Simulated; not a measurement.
# SrHfO3 (I4/mcm): the equilibrium volume, part 2 of 2

Aim: the volume at which the pressure of SrHfO3 (I4/mcm) vanishes.

DFT PBE, scalar-relativistic, plane waves, PAW.

## Step 3: Full relaxation

Contents of input.yaml:

```yaml
crystal:
  lattice:
    - [-2.86398873, 2.86398873, 4.13293602]
    - [2.86398873, -2.86398873, 4.13293602]
    - [2.86398873, 2.86398873, -4.13293602]
  atoms:
    - { symbol: Sr, position: [0.25, 0.75, 0.5] }
    - { symbol: Sr, position: [0.75, 0.25, 0.5] }
    - { symbol: Hf, position: [0.5, 0.5, 0.0] }
    - { symbol: Hf, position: [0.0, 0.0, 0.0] }
    - { symbol: O, position: [0.69841257, 0.19841257, 0.89682514] }
    - { symbol: O, position: [0.19841257, 0.30158743, 0.5] }
    - { symbol: O, position: [0.80158743, 0.69841257, 0.5] }
    - { symbol: O, position: [0.30158743, 0.80158743, 0.10317486] }
    - { symbol: O, position: [0.75, 0.75, 0.0] }
    - { symbol: O, position: [0.25, 0.25, 0.0] }
basis:
  ecutwfc: 420
kpoints:
  mp_grid: { grid: [6, 6, 6] }
hamiltonian:
  xc: pbe
scf:
  occupations: { method: gaussian, width: 0.02 }
output:
  forces: true
  stress: true
  eigenvalues: true
relax:
  adjacent_minimum: "off"
  f_tol: 0.005
  max_steps: 80
  cell: { stress_tol: 0.05 }
```

Launch:

```
> dft run input.yaml --threads 8 --pin off --max-ram 16384MiB --backend cpu --events-out ev --progress --plain --runs-dir out
```

Log:

```text
Warning: RAYON_NUM_THREADS=8 ignored (pool sized by the plan → 8); use --threads N
Engine: dft, aarch64-unknown-linux-gnu
Pseudopotentials: kind: paw
Pseudopotential: Sr, paw, valence charge 10, recommended cutoff 420 eV (normal), Sr.paw
Pseudopotential: Hf, paw, valence charge 26, recommended cutoff 420 eV (normal), Hf.paw
Pseudopotential: O, paw, valence charge 6, recommended cutoff 420 eV (normal), O.paw
Functional definition: PBE
  parameter kappa = 0.804
  parameter beta = 0.06672455060314922
  exchange = pbe_x(kappa = kappa, mu = beta*pi^2/3)
  correlation = pbe_c(beta = beta)
Crystal: 10 atoms, lattice volume = 135.600 Å³
Basis set: ecut = 420 eV, 2677 PW (Γ), exchange–correlation on 80×80×80 points (8 copies of the dense FFT grid, shifted against one another)
Bands: 65, of which v1, the nominal top of the filled ones, is band 54 counted from 1 (53 counted from 0)
Symmetry: 16 space group operations
Space group: I4/mcm (ITA 140), of the structure as read, at distance tolerance 5.1e-5 Å
k-points: 30 of 216
Non-local potential: Sr, projectors of the file, l = 0: 3, l = 1: 2, l = 2: 2
Non-local potential: Hf, projectors of the file, l = 0: 3, l = 1: 2, l = 2: 2, l = 3: 3
Non-local potential: O, projectors of the file, l = 0: 2, l = 1: 2, l = 2: 1
PAW form: soft (Blöchl's): semilocal exchange-correlation on the pseudo side does not see the compensation charge
PAW one-centre angular grid: Sr, 110 points (default); XC on 64 Gauss nodes
PAW one-centre angular grid: Hf, 590 points (default); XC on 64 Gauss nodes
PAW one-centre angular grid: O, 110 points (default); XC on 64 Gauss nodes
Initial density: superposition of atomic densities (neutral atoms: chi_scale 0, normalization atom), corrected by the library's trained network
Initial wavefunctions: pseudopotential atomic-orbital guess
Functional: x = pbe(κ = 0.804, μ = 0.2195149727645171), c = pbe(β = 0.06672455060314922)
SCF iter   1: F=—  HF=-41954.111200 eV  |F-HF|=—  |Δ(HF+E_count)|=         —  Δρ=1.18e-3  dr2=1.16e-3  ethr=1.77e-3  ⟨swp⟩=8.8  Hψ=8404  notcnv=0  defer=3
preconditioner: auto → Resta (q_TF=auto, 2.627 Å⁻¹)  ε∞=4.3  [insulator: Δε(μ)=4.157 eV  Ē_g=17.928 eV  σ=0.020 eV  W_gap=1.00  n_scr=50 (ndim 8)  ℏωp=32.5 eV  f_vac=0.012  D(μ)=0.00/eV (n_scr^D=0)  ε∞_Penn≈4.3]
SCF iter   2: F=—  HF=-41954.120847 eV  |F-HF|=—  |Δ(HF+E_count)|=   9.65e-3  Δρ=8.40e-4  dr2=7.76e-4  ethr=1.07e-6  ⟨swp⟩=3.3  Hψ=5346  notcnv=0  defer=98
SCF iter   3: F=—  HF=-41954.120975 eV  |F-HF|=—  |Δ(HF+E_count)|=   1.28e-4  Δρ=3.91e-4  dr2=1.16e-4  ethr=7.19e-7  ⟨swp⟩=2.0  Hψ=3129  notcnv=0  defer=98
SCF iter   4: F=—  HF=-41954.121020 eV  |F-HF|=—  |Δ(HF+E_count)|=   4.44e-5  Δρ=1.62e-4  dr2=2.60e-5  ethr=1.08e-7  ⟨swp⟩=2.0  Hψ=2893  notcnv=0  defer=98
SCF iter   5: F=—  HF=-41954.121086 eV  |F-HF|=—  |Δ(HF+E_count)|=   6.61e-5  Δρ=7.53e-5  dr2=6.06e-6  ethr=2.41e-8  ⟨swp⟩=2.1  Hψ=3342  notcnv=0  defer=98
SCF iter   6: F=—  HF=-41954.121087 eV  |F-HF|=—  |Δ(HF+E_count)|=   7.88e-7  Δρ=1.75e-5  dr2=6.01e-7  ethr=5.61e-9  ⟨swp⟩=2.5  Hψ=3256  notcnv=0  defer=98
SCF iter   7: F=-41954.121087 eV  HF=-41954.121087 eV  |F-HF|=6.21e-9  |Δ(HF+E_count)|=   2.82e-8  Δρ=4.86e-6  dr2=4.40e-8  ethr=9.26e-11  ⟨swp⟩=9.9  Hψ=9958  notcnv=0
SCF 1 converged in 7 iterations: F = -41954.121087 eV  dr2 = 4.40e-8
relax step   1: F+E_penalty+E_count = -41954.12108679 eV  Δ(F+E_penalty+E_count) = +0.000e0 eV  max|allowed force component| = 1.256e-1 eV/Å  Δτ_max = 0.0000 Å  P = +5.765 GPa  Ω = 135.600 Å³  (7 SCF iters, dr2 threshold 1.00e-7 eV, accepted)
Crystal: 10 atoms, lattice volume = 141.702 Å³
Basis set: ecut = 420 eV, 2751 PW (Γ), exchange–correlation on 80×80×80 points (8 copies of the dense FFT grid, shifted against one another)
Initial density: handed on by an earlier stage of this run
Initial wavefunctions: those handed on with the density
iter 1 solved again at ethr=2.53e-5 eV; its pass at ethr=3.10e-3 eV (dr2=2.73e-2 eV) is discarded
SCF iter   1: F=—  HF=-41954.176186 eV  |F-HF|=—  |Δ(HF+E_count)|=         —  Δρ=4.37e-3  dr2=2.70e-2  ethr=2.53e-5  ⟨swp⟩=3.7  Hψ=8489  notcnv=0
preconditioner: auto → Resta (q_TF=auto, 2.608 Å⁻¹)  ε∞=4.4  [insulator: Δε(μ)=4.111 eV  Ē_g=16.893 eV  σ=0.020 eV  W_gap=1.00  n_scr=50 (ndim 8)  ℏωp=31.2 eV  f_vac=0.019  D(μ)=0.00/eV (n_scr^D=0)  ε∞_Penn≈4.4]
SCF iter   2: F=—  HF=-41954.169658 eV  |F-HF|=—  |Δ(HF+E_count)|=   6.53e-3  Δρ=1.95e-3  dr2=7.24e-3  ethr=2.50e-5  ⟨swp⟩=3.5  Hψ=3041  notcnv=0
SCF iter   3: F=—  HF=-41954.167804 eV  |F-HF|=—  |Δ(HF+E_count)|=   1.85e-3  Δρ=1.02e-3  dr2=1.51e-3  ethr=6.70e-6  ⟨swp⟩=3.2  Hψ=3497  notcnv=0
SCF iter   4: F=—  HF=-41954.167415 eV  |F-HF|=—  |Δ(HF+E_count)|=   3.89e-4  Δρ=2.57e-4  dr2=9.05e-5  ethr=1.40e-6  ⟨swp⟩=2.0  Hψ=3570  notcnv=0
SCF iter   5: F=—  HF=-41954.167546 eV  |F-HF|=—  |Δ(HF+E_count)|=   1.30e-4  Δρ=1.49e-4  dr2=2.59e-5  ethr=8.38e-8  ⟨swp⟩=2.0  Hψ=3607  notcnv=0
SCF iter   6: F=—  HF=-41954.167530 eV  |F-HF|=—  |Δ(HF+E_count)|=   1.55e-5  Δρ=3.71e-5  dr2=1.18e-6  ethr=2.40e-8  ⟨swp⟩=2.0  Hψ=3570  notcnv=0
SCF iter   7: F=-41954.167532 eV  HF=-41954.167532 eV  |F-HF|=2.73e-7  |Δ(HF+E_count)|=   1.52e-6  Δρ=1.35e-5  dr2=2.39e-7  ethr=9.26e-10  ⟨swp⟩=9.9  Hψ=10028  notcnv=0
SCF 2 converged in 7 iterations: F = -41954.167532 eV  dr2 = 2.39e-7
relax step   2: F+E_penalty+E_count = -41954.16753211 eV  Δ(F+E_penalty+E_count) = -4.645e-2 eV  max|allowed force component| = 1.782e-2 eV/Å  Δτ_max = 0.0061 Å  P = -2.101 GPa  Ω = 141.702 Å³  energy of the carried Pulay correction = -2.072e-2 eV  (7 SCF iters, dr2 threshold 1.00e-6 eV, accepted)
Crystal: 10 atoms, lattice volume = 139.874 Å³
Basis set: ecut = 420 eV, 2733 PW (Γ), exchange–correlation on 80×80×80 points (8 copies of the dense FFT grid, shifted against one another)
iter 1 solved again at ethr=2.72e-6 eV; its pass at ethr=3.10e-3 eV (dr2=2.94e-3 eV) is discarded
SCF iter   1: F=—  HF=-41954.187787 eV  |F-HF|=—  |Δ(HF+E_count)|=         —  Δρ=1.43e-3  dr2=1.95e-3  ethr=2.72e-6  ⟨swp⟩=2.4  Hψ=8319  notcnv=0
preconditioner: auto → Resta (q_TF=auto, 2.613 Å⁻¹)  ε∞=4.4  [insulator: Δε(μ)=4.100 eV  Ē_g=16.987 eV  σ=0.020 eV  W_gap=1.00  n_scr=50 (ndim 8)  ℏωp=31.4 eV  f_vac=0.014  D(μ)=0.00/eV (n_scr^D=0)  ε∞_Penn≈4.4]
SCF iter   2: F=—  HF=-41954.187487 eV  |F-HF|=—  |Δ(HF+E_count)|=   3.00e-4  Δρ=7.29e-4  dr2=5.95e-4  ethr=1.81e-6  ⟨swp⟩=2.6  Hψ=3002  notcnv=0
SCF iter   3: F=—  HF=-41954.187489 eV  |F-HF|=—  |Δ(HF+E_count)|=   2.34e-6  Δρ=3.33e-4  dr2=1.42e-4  ethr=5.51e-7  ⟨swp⟩=2.0  Hψ=2840  notcnv=0
SCF iter   4: F=—  HF=-41954.187458 eV  |F-HF|=—  |Δ(HF+E_count)|=   3.18e-5  Δρ=8.71e-5  dr2=1.09e-5  ethr=1.32e-7  ⟨swp⟩=2.0  Hψ=3570  notcnv=0
SCF iter   5: F=—  HF=-41954.187465 eV  |F-HF|=—  |Δ(HF+E_count)|=   7.38e-6  Δρ=6.03e-5  dr2=4.01e-6  ethr=1.01e-8  ⟨swp⟩=2.0  Hψ=3260  notcnv=0
SCF iter   6: F=-41954.187464 eV  HF=-41954.187464 eV  |F-HF|=2.58e-9  |Δ(HF+E_count)|=   1.40e-6  Δρ=1.36e-5  dr2=1.91e-7  ethr=9.26e-10  ⟨swp⟩=6.3  Hψ=9928  notcnv=0
SCF 3 converged in 6 iterations: F = -41954.187464 eV  dr2 = 1.91e-7
relax step   3: F+E_penalty+E_count = -41954.18746359 eV  Δ(F+E_penalty+E_count) = -1.993e-2 eV  max|allowed force component| = 1.611e-2 eV/Å  Δτ_max = 0.0130 Å  P = -0.119 GPa  Ω = 139.874 Å³  energy of the carried Pulay correction = -1.461e-2 eV  (6 SCF iters, dr2 threshold 1.00e-6 eV, accepted)
[... 9 lines left out ...]
relax step   4: F+E_penalty+E_count = -41954.18799079 eV  Δ(F+E_penalty+E_count) = -5.272e-4 eV  max|allowed force component| = 1.779e-3 eV/Å  Δτ_max = 0.0066 Å  P = -0.141 GPa  Ω = 139.816 Å³  energy of the carried Pulay correction = -1.441e-2 eV  (5 SCF iters, dr2 threshold 1.91e-7 eV, accepted)
[... 8 lines left out ...]
relax step   5: F+E_penalty+E_count = -41954.18847666 eV  Δ(F+E_penalty+E_count) = -4.859e-4 eV  max|allowed force component| = 7.266e-4 eV/Å  Δτ_max = 0.0010 Å  P = -0.003 GPa  Ω = 139.695 Å³  energy of the carried Pulay correction = -1.400e-2 eV  (4 SCF iters, dr2 threshold 1.75e-7 eV, accepted)
[... 8 lines left out ...]
relax step   6: F+E_penalty+E_count = -41954.18850545 eV  Δ(F+E_penalty+E_count) = -2.879e-5 eV  max|allowed force component| = 2.050e-4 eV/Å  Δτ_max = 0.0000 Å  P = +0.006 GPa  Ω = 139.689 Å³  energy of the carried Pulay correction = -1.399e-2 eV  (4 SCF iters, dr2 threshold 1.26e-8 eV, accepted)
[... 10 lines left out ...]
relax step   7: F+E_penalty+E_count = -41954.20518869 eV  Δ(F+E_penalty+E_count) = -1.668e-2 eV  max|allowed force component| = 6.337e-4 eV/Å  Δτ_max = 0.0000 Å  P = +0.219 GPa  Ω = 139.689 Å³  stress off target by 2.27e-1 GPa  SCF on the basis re-selected at this cell (its energy is not comparable with the rows above)  (6 SCF iters)
[... 9 lines left out ...]
relax step   8: F+E_penalty+E_count = -41954.20466253 eV  Δ(F+E_penalty+E_count) = +5.262e-4 eV  max|allowed force component| = 4.453e-5 eV/Å  Δτ_max = 0.0011 Å  P = +0.010 GPa  Ω = 139.882 Å³  energy of the carried Pulay correction = -6.634e-4 eV  (4 SCF iters, dr2 threshold 1.29e-7 eV, accepted)
iter 1 solved again at ethr=1.38e-6 eV; its pass at ethr=3.10e-3 eV (dr2=1.49e-3 eV) is discarded
SCF iter   1: F=—  HF=-41954.205265 eV  |F-HF|=—  |Δ(HF+E_count)|=         —  Δρ=2.65e-5  dr2=1.68e-7  ethr=1.38e-6  ⟨swp⟩=3.5  Hψ=13867  notcnv=0
eigensolver tolerance schedule: the retry pair's looser diagonalisation over-reported the residual by 8848.67 of it (diagonalisation noise at an unbounded share of the residual, at the tolerance the schedule requests for it); recorded, not acted on — ethr = c·dr2/N_el stays at c = 1.0e-1
preconditioner: auto → Resta (q_TF=auto, 2.613 Å⁻¹)  ε∞=4.4  [insulator: Δε(μ)=4.117 eV  Ē_g=16.977 eV  σ=0.020 eV  W_gap=1.00  n_scr=50 (ndim 8)  ℏωp=31.4 eV  f_vac=0.015  D(μ)=0.00/eV (n_scr^D=0)  ε∞_Penn≈4.4]
SCF iter   2: F=—  HF=-41954.205299 eV  |F-HF|=—  |Δ(HF+E_count)|=   3.38e-5  Δρ=1.43e-5  dr2=6.05e-8  ethr=1.56e-10  ⟨swp⟩=4.0  Hψ=5954  notcnv=0
SCF iter   3: F=—  HF=-41954.205301 eV  |F-HF|=—  |Δ(HF+E_count)|=   2.02e-6  Δρ=7.56e-6  dr2=6.68e-8  ethr=5.60e-11  ⟨swp⟩=2.0  Hψ=3570  notcnv=0
SCF iter   4: F=—  HF=-41954.205301 eV  |F-HF|=—  |Δ(HF+E_count)|=   1.88e-8  Δρ=2.05e-6  dr2=3.56e-9  ethr=5.60e-11  ⟨swp⟩=2.0  Hψ=3134  notcnv=0
SCF iter   5: F=—  HF=-41954.205301 eV  |F-HF|=—  |Δ(HF+E_count)|=   1.64e-8  Δρ=6.94e-7  dr2=4.53e-10  ethr=3.30e-12  ⟨swp⟩=2.1  Hψ=3172  notcnv=0
SCF iter   6: F=—  HF=-41954.205301 eV  |F-HF|=—  |Δ(HF+E_count)|=   3.57e-9  Δρ=3.63e-7  dr2=1.70e-10  ethr=1.00e-12  ⟨swp⟩=2.0  Hψ=3512  notcnv=0
SCF iter   7: F=-41954.205301 eV  HF=-41954.205301 eV  |F-HF|=0.00e0  |Δ(HF+E_count)|=  8.00e-11  Δρ=8.61e-8  dr2=1.15e-11  ethr=1.00e-12  ⟨swp⟩=5.6  Hψ=7167  notcnv=0
SCF 9 converged in 7 iterations: F = -41954.205301 eV  dr2 = 1.15e-11
relax step   9: F+E_penalty+E_count = -41954.20530079 eV  Δ(F+E_penalty+E_count) = -6.383e-4 eV  max|allowed force component| = 3.417e-5 eV/Å  Δτ_max = 0.0000 Å  P = +0.013 GPa  Ω = 139.882 Å³  stress off target by 1.44e-2 GPa  SCF on the basis re-selected at this cell (its energy is not comparable with the rows above)  (7 SCF iters)
basis re-selected at this cell: Δ(F+E_penalty+E_count) = -6.383e-4 eV, ΔP = +0.004 GPa vs the last step (what re-selecting the basis moved, of the pressure what is left beyond the Pulay correction that the steps carried, after the strain that the cell walked since its last selection, with what the two solves' SCF thresholds leave and, on support functions, any second-order correction that the steps lacked; it is no measure of the basis error at this ecutwfc). This SCF's stress stands 1.44e-2 GPa from its target on what of the cell is left free (relax.cell.stress_tol is 5.00e-2 GPa) and its largest allowed force component is 3.42e-5 eV/Å (relax.f_tol is 5.00e-3 eV/Å): within both
SCF converged after 7 iterations
Free energy (F): -41954.205301 eV
Harris-Foulkes:  -41954.205301 eV  (|F-HF|=0.00e0)
Internal energy: -41954.205301 eV  (E = F + TS)
E sigma→0 (E₀):  -41954.205301 eV
Fermi energy:    12.670112 eV
--- Per-component energies (eV) ---
  E_band       = -262.914186
  E_kinetic    = 2385.667523
  E_local      = -16302.439170  (includes V_loc(G=0)·N_el)
  E_nonlocal   = -1793.952048
  E_hartree    = 7161.312455
  E_xc         = -1393.251836
  E_vxc        = -1426.319310  (∫ρ·V_xc dr)
  E_paw        = -20193.045086  (= ΣΔE_a)
  E_vpaw       = 2551.488845  (= ΣTr[D̂ρ^β])
  E_aug_tail   = 0.014843  (compensation charges beyond the density's cutoff)
  E_ewald      = -11818.511982
  E_smearing   = -0.000000  (= −TS)
  E_closure    = 0.000000  (closes the sum)
  Σ components = -41954.205301   (vs F -41954.205301, Δ=0.00e0)
--- Forces (eV/Å), atoms counted from 1 ---
  atom   1  Sr     0.00000000     0.00000000     0.00000000
  atom   2  Sr     0.00000000     0.00000000    -0.00000000
  atom   3  Hf     0.00000000     0.00000000    -0.00000000
  atom   4  Hf     0.00000000     0.00000000     0.00000000
  atom   5  O      0.00003417     0.00003417    -0.00000000
  atom   6  O     -0.00003417     0.00003417    -0.00000000
  atom   7  O      0.00003417    -0.00003417     0.00000000
  atom   8  O     -0.00003417    -0.00003417     0.00000000
  atom   9  O      0.00000000    -0.00000000     0.00000000
  atom  10  O     -0.00000000     0.00000000    -0.00000000
  max |Σ_I F_I| component: 1.24e-17 eV/Å
--- Stress (GPa, compression-positive) ---
        0.014423       0.000000       0.000000
        0.000000       0.014423      -0.000000
        0.000000      -0.000000       0.011324
  P = ⅓ Tr σ = 0.0134 GPa (0.134 kbar)
--- Band table (eV; the first three rows and the last of 30) ---
  k-point 0: bands = ["-49.1318", "-49.1297", "-21.9996", "-21.9687", "-18.0508", "-18.0245", "-18.0245", "-17.9329", "-17.8995", "-17.8995", "-6.0165", "-5.7181", "-5.4183", "-4.8289", "-4.8289", "-4.7729", "-4.2025", "-4.2025", "-3.9591", "-3.8212", "-3.8212", "-3.6306", "0.9950", "1.0020", "1.0020", "1.0272", "1.0299", "1.0304", "1.0315", "1.0315", "1.0461", "1.0462", "1.0462", "1.1151", "1.1165", "1.1165", "6.5189", "7.1223", "7.1324", "7.5510", "7.5828", "7.5828", "8.8643", "8.9121", "8.9121", "9.7410", "9.9346", "9.9346", "10.1279", "10.5042", "10.5444", "10.5444", "10.5777", "10.5777", "14.7285", "14.7285", "15.0707", "15.5334", "15.9710", "17.2935", "17.4333", "17.4333", "17.5418", "17.7286", "18.2775"]
  k-point 1: bands = ["-49.1316", "-49.1299", "-21.9973", "-21.9711", "-18.0523", "-18.0261", "-17.9917", "-17.9327", "-17.9317", "-17.8983", "-6.0406", "-5.6406", "-5.3704", "-5.0180", "-4.9178", "-4.8780", "-4.1496", "-4.0328", "-3.9540", "-3.8549", "-3.7675", "-3.5169", "0.9958", "1.0026", "1.0195", "1.0280", "1.0296", "1.0311", "1.0322", "1.0335", "1.0440", "1.0441", "1.0464", "1.0815", "1.1147", "1.1160", "6.5803", "7.1049", "7.3966", "7.6632", "7.7296", "7.7347", "8.4578", "8.8294", "8.9022", "9.4853", "9.5170", "9.7672", "9.9499", "10.3457", "10.3493", "10.4120", "10.4510", "10.5923", "14.8042", "15.2255", "15.5483", "16.0994", "16.3443", "17.2773", "17.3915", "17.6045", "17.8136", "18.2351", "18.2609"]
  k-point 2: bands = ["-49.1312", "-49.1303", "-21.9929", "-21.9759", "-18.0552", "-18.0294", "-17.9980", "-17.9294", "-17.9249", "-17.8958", "-6.1549", "-5.4954", "-5.3995", "-5.2734", "-5.1040", "-4.8477", "-4.0408", "-3.9438", "-3.8892", "-3.7967", "-3.6505", "-3.3290", "0.9969", "1.0034", "1.0277", "1.0290", "1.0293", "1.0293", "1.0367", "1.0396", "1.0397", "1.0400", "1.0475", "1.0666", "1.1143", "1.1153", "6.5623", "7.0360", "7.0661", "7.3676", "8.1186", "8.3186", "8.7043", "8.7737", "8.9898", "9.1211", "9.1482", "9.2186", "9.4020", "9.8544", "10.1102", "10.3138", "10.3437", "10.6117", "14.9808", "16.2010", "16.3688", "16.8232", "17.1442", "17.2419", "17.6126", "17.9605", "18.2441", "18.4156", "18.4647"]
  k-point 29: bands = ["-49.1312", "-49.1302", "-21.9907", "-21.9784", "-18.0562", "-18.0297", "-18.0297", "-17.9238", "-17.8953", "-17.8953", "-6.3075", "-5.6562", "-5.3344", "-5.1046", "-5.1046", "-4.7943", "-4.0178", "-4.0178", "-3.9068", "-3.6369", "-3.6369", "-3.3252", "1.0029", "1.0050", "1.0050", "1.0287", "1.0291", "1.0300", "1.0353", "1.0353", "1.0420", "1.0420", "1.0465", "1.0977", "1.1165", "1.1165", "6.7485", "6.8141", "6.9001", "7.1414", "8.4057", "8.4057", "8.7409", "8.8345", "8.8345", "8.9170", "8.9170", "9.4536", "9.5868", "9.5868", "9.7553", "10.4624", "10.5061", "10.5061", "15.4324", "16.5154", "16.5154", "17.0767", "17.1285", "17.2344", "17.5795", "17.5795", "17.7751", "18.3820", "18.4949"]
--- Relaxed structure (7 steps of the walk, 7 accepted, 2 SCFs on fresh bases) ---
  F+E_penalty+E_count = -41954.20530079 eV   max|allowed force component| = 3.417e-5 eV/Å   (the final SCF, on the basis selected at the relaxed cell)
  cell:  # Å, volume = 139.8817 Å³
    - [-2.894173718059785, 2.894173718059785, 4.174954715981137]
    - [2.894173718059785, -2.894173718059785, 4.174954715981137]
    - [2.894173718059785, 2.894173718059785, -4.174954715981137]
  atoms:
    - { symbol: Sr, position: [0.24999999999999997, 0.75, 0.4999999999999999] }
    - { symbol: Sr, position: [0.75, 0.24999999999999997, 0.4999999999999999] }
    - { symbol: Hf, position: [0.5, 0.5, 1.6562161907051754e-21] }
    - { symbol: Hf, position: [1.7153667689450465e-21, -5.915057823963819e-23, 1.6562161907055985e-21] }
    - { symbol: O, position: [0.695252782983034, 0.195252782983034, 0.8905055659660679] }
    - { symbol: O, position: [0.19525278298303395, 0.304747217016966, 0.49999999999999994] }
    - { symbol: O, position: [0.804747217016966, 0.6952527829830342, 0.5] }
    - { symbol: O, position: [0.30474721701696605, 0.804747217016966, 0.10949443403393205] }
    - { symbol: O, position: [0.7500000000000001, 0.7500000000000001, 1.6562161907076729e-21] }
    - { symbol: O, position: [0.25, 0.25, 1.6562161907075912e-21] }
```

It took 23 s on 8 threads of Arm Neoverse V1, shared host; peak memory 0.81 GiB.

Relaxation path:

| step | energy from step 1 (meV/atom) | largest force component (eV/Å) | pressure (GPa) | volume (Å³/atom) |
| --- | --- | --- | --- | --- |
| 1 | 0.0 | 0.126 | 5.77 | 13.560 |
| 2 | -4.6 | 0.018 | -2.10 | 14.170 |
| 3 | -6.6 | 0.016 | -0.12 | 13.987 |
| 4 | -6.7 | 0.002 | -0.14 | 13.982 |
| 5 | -6.7 | 0.001 | 0.00 | 13.969 |
| 6 | -6.7 | 0.000 | 0.01 | 13.969 |
| 7 | -8.4 | 0.001 | 0.22 | 13.969 |
| 8 | -8.4 | 0.000 | 0.01 | 13.988 |
| 9 | -8.4 | 0.000 | 0.01 | 13.988 |

Step 1 is the start. Step 7 repeats a cell on a basis chosen anew, so the energy can jump there without a move. Step 9 repeats the geometry before it on a plane-wave basis chosen anew for the final cell, which shifts the energy by -0.1 meV/atom.

In short: volume 13.988 Å³/atom, pressure 0.01 GPa, gap on the mesh 4.12 eV.

## Step 4: The cell, before and after

The cell before and after:

| cell as typed | before | after | change |
| --- | --- | --- | --- |
| a (Å) | 5.787 | 5.847 | +1.0 % |
| b (Å) | 5.787 | 5.847 | +1.0 % |
| c (Å) | 5.787 | 5.847 | +1.0 % |
| α (°) | 120.67 | 120.66 | -0.01° |
| β (°) | 120.67 | 120.66 | -0.01° |
| γ (°) | 88.84 | 88.86 | +0.02° |
| volume (Å³/atom) | 13.560 | 13.988 | +3.2 % |
| shortest distance (Å) | 2.066 | 2.087 | +1.0 % |
| space group | I4/mcm | I4/mcm | same |

## Step 5: What came out

This closing draws on all 2 parts. Changes of volume or cell count from the first structure of part 1.

| quantity | value |
| --- | --- |
| volume | 13.988 Å³/atom |
| pressure | 0.01 GPa |
| conventional cell | a = 5.788 Å, b = 5.788 Å, c = 8.350 Å, α = 90.00°, β = 90.00°, γ = 90.00° |
| gap on the mesh | 4.12 eV |

What this shows: Over the 2 runs shown the cell moved from 13.56 to 13.99 Å³/atom, a change of +3.2 %, where the pressure is zero within 0.01 GPa. Spin–orbit coupling is left out, though the cell holds Hf; in elements this heavy it can shift levels and gaps by tenths of an eV.

The gaps are Kohn-Sham values of a semilocal functional, not quasiparticle or optical gaps. Such gaps usually fall short of the measured ones.
